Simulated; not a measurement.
**Li2O: the effect of functional**

Li2O:

```xyz
3
Lattice="0.0000 2.3269 2.3269 2.3269 0.0000 2.3269 2.3269 2.3269 0.0000" Properties=species:S:1:pos:R:3 pbc="T T T"
O     0.0000    0.0000    0.0000
Li    1.1634    1.1634    1.1634
Li    3.4903    3.4903    3.4903
```

The cell comes from a database or a generator and needn't be the stable form of this composition.

Alike in all runs:

```yaml
Program: an electronic-structure code
Task: band structure
Potentials_or_basis: all-electron LAPW, scalar-relativistic
Basis_error_allowed: 0.002 eV/atom
k_mesh: 10 × 10 × 10
Occupations: fermi-dirac, width 0.05 eV
Spin: no spin polarisation
```

```tsv
functional	cutoff	gap on the mesh (eV)	pressure (GPa)
LDA	253 eV (chosen from the basis error)	4.77	-7.9
PBEsol	253 eV (chosen from the basis error)	?	?
r2SCAN	254 eV (chosen from the basis error)	5.66	-4.1
```

**Question.** What does the run with functional PBEsol give?

**Answer.** gap on the mesh 4.79 eV; pressure -3.7 GPa.

Runs at the PBE level aren't shown here.

Wall time of the runs with 3 atoms in the input: LDA band structure, 2.9 s; PBEsol band structure, 2.9 s; r2SCAN band structure, 3.6 s. They ran on 2 threads of Arm Neoverse V1. The times give a sense of scale, and aren't a controlled comparison. The hosts were shared, and the program was a development build.
